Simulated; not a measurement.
Magnetic orders of LiTiTe2

Computed with DFT PBEsol, scalar-relativistic, plane waves, PAW.

```
Li Ti Te
1.0
     4.00215    0.00000    0.00000
    -2.00107    3.46596    0.00000
     0.00000    0.00000    6.87855
Li Ti Te
1 1 2
Direct
  0.00000 0.00000 0.50000
  0.00000 0.00000 0.00000
  0.33333 0.66667 0.23864
  0.66667 0.33333 0.76136
```

```json
{
  "plane-wave cutoff": "420 eV",
  "Γ-centred k-mesh": "12×12×6",
  "occupation rule": "Gaussian smearing, 0.1 eV",
  "list of starting moments (μB, in atom order)": "0 1 0 0",
  "check for lower electronic states after the SCF": "off"
}
```

All runs keep this geometry, which isn't relaxed for the lowest state (largest force there 0.155 eV/Å, pressure -2.8 GPa) and needn't be a stable compound; relaxing each order can shift differences of a few meV. A propagation vector, in units of the reciprocal vectors, doubles the cell, which takes an equally dense mesh. The large starts are 0 2.5 0 0 μB. The small starts are 0 0.5 0 0 μB. Site moments are spin moments in atom-centred spheres that scale with the neighbour distance. The states are those that the runs reached from these starts; a lower one can exist.

Task: Starts tried: no spin; ferromagnetic; large parallel starting moments; antiferromagnetic, doubled cell, propagation vector (0, 0, 1/2); antiferromagnetic, doubled cell, propagation vector (0, 1/2, 0); small parallel starting moments. Which state comes out lowest, and what are the moments?

Result: The lowest state is ferromagnetic, reached from the start “ferromagnetic” and the start “large parallel starting moments” and the start “small parallel starting moments”, with site moments (μB) Ti +0.74. The next state lies only 0.43 meV/atom higher, which mesh, smearing and relaxation can turn, so the order isn't settled.

```
                                                          start ends energy above lowest (meV/atom) site moments (μB) gap on mesh (eV) P (GPa)
                                                        no spin non-magnetic                            7.60      none over 0.05             metal     -3.4
                                                  ferromagnetic ferromagnetic                            0.00            Ti +0.74             metal     -2.8
                                large parallel starting moments ferromagnetic                            0.00            Ti +0.74             metal     -2.8
antiferromagnetic, doubled cell, propagation vector (0, 0, 1/2) antiferromagnetic                            0.43  Ti +0.73, Ti -0.73             metal     -2.8
antiferromagnetic, doubled cell, propagation vector (0, 1/2, 0) antiferromagnetic                            7.03  Ti +0.39, Ti -0.39             metal     -3.2
                                small parallel starting moments ferromagnetic                            0.00            Ti +0.74             metal     -2.8
```

Cost: 6 runs of about 6.9 core-minutes in all, on Arm Neoverse V2 (shared hosts).